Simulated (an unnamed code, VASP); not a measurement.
## CsH in VASP and in the unnamed code

```xyz
2
Lattice="0.0000 3.2165 3.2165 3.2165 0.0000 3.2165 3.2165 3.2165 0.0000" Properties=species:S:1:pos:R:3 pbc="T T T"
Cs    0.0000    0.0000    0.0000
H     3.2165    3.2165    3.2165
```

Alike in both runs: functional PBE; k mesh 8 × 8 × 8; occupations gaussian, width 0.02 eV; no spin polarisation.

The unnamed code relaxed the structure, and its values are those at the end. VASP's run is a single point on that final structure, the one shown.

```csv
,VASP,unnamed code
version,VASP 6.6.1,unnamed code
potentials or method,"VASP PAW PBE potentials, release 64 (Cs_sv, H)","scalar-relativistic, plane waves, PAW"
plane-wave cutoff (eV),520,420
valence electrons in the cell,10,10
```

|  | VASP | unnamed code | unnamed code less VASP |
| --- | --- | --- | --- |
| gap on the k mesh at the Fermi level (eV) | 2.34 | 2.36 | +0.017 |
| least direct gap on the mesh (eV) | 2.34 | 2.36 | +0.017 |
| pressure (GPa) | 0.0 | 0.0 | -0.01 |

Caveats: spin-orbit coupling is left out, which moves the levels of the heavy elements. A k mesh can miss the band edges. As with any semilocal functional, this PBE gap is likely too small.

Run times:

|  | VASP | unnamed code |
| --- | --- | --- |
| wall time | not given | 2.1 s |
| run on | 1 core | 4 threads |
| processor | Intel Xeon Platinum 8259CL (Skylake/Cascade Lake) | Arm Neoverse V1 |
| launch command | `mpirun -np 1 vasp_std > vasp.out` | `dft run input.yaml --threads 4 --pin off --max-ram 11264MiB --backend cpu --events-out ev --progress --plain --runs-dir out` |

Each time is that of a single run on a host shared with other jobs, which can slow it. The unnamed code's time covers its whole relaxation, of 4 steps. The unnamed code was a development build.
